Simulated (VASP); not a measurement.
Input of a VASP 6.6.1 run:

File POSCAR:

```
AlP
1.0
    3.8102053612      0.0000000000      0.0000000000
   -1.9051026807      3.2997346365      0.0000000000
    0.0000000000      0.0000000000      6.2539946490
Al P
2 2
Direct
    0.3333333300      0.6666666700      0.0000690000
    0.6666666700      0.3333333300      0.5000690000
    0.3333333300      0.6666666700      0.3749310000
    0.6666666700      0.3333333300      0.8749310000
```

File INCAR.step1:

```
  ALGO = Normal
  EDIFF = 1E-4
  ENCUT = 520
  GGA = PE
  ISMEAR = 0
  LASPH = True
  LCHARG = False
  LREAL = False
  LWAVE = True
  NBANDS = 16
  NELM = 100
  PREC = Accurate
  SIGMA = 0.02
```

Contents of INCAR.step2:

```
  ALGO = Normal
  EDIFF = 1E-7
  ENCUT = 520
  ISIF = 2
  ISMEAR = 0
  ISTART = 1
  LASPH = True
  LCHARG = False
  LMIXTAU = True
  LREAL = False
  LWAVE = False
  METAGGA = R2SCAN
  NBANDS = 16
  NELM = 100
  PREC = Accurate
  SIGMA = 0.02
```

Contents of KPOINTS:

```
k-points
0
Gamma
  9 9 4
```

Potentials or basis: VASP PAW PBE potentials, release 64 (Al, P).

The run is started by

```console
$ cat potpaw_PBE.64/Al/POTCAR potpaw_PBE.64/P/POTCAR > POTCAR
$ cp INCAR.step1 INCAR
$ mpirun -np 1 vasp_std > vasp.out
$ cp INCAR.step2 INCAR
$ mpirun -np 1 vasp_std > vasp.out
```

Task: What does it give for the pressure?

Result: 4.1 GPa.

Task: Estimate the band gap on the k mesh.

Result: 2.31 eV, indirect (least direct gap 3.07 eV).

Stress tensor (GPa, compression positive):
```
4.07 0.00 0.00
0.00 4.07 0.00
0.00 0.00 4.22
```

Caveat: the PAW data sets were made with another functional, which shifts forces and pressure a little; an odd mesh through Γ misses points on the zone boundary, where band edges often lie.

Time and hardware: the r2SCAN single point behind this (4 atoms in its input) took 2.8 min of wall time on one MPI rank of Intel Xeon Platinum 8488C (Sapphire Rapids). The host was shared, so the time is rough.
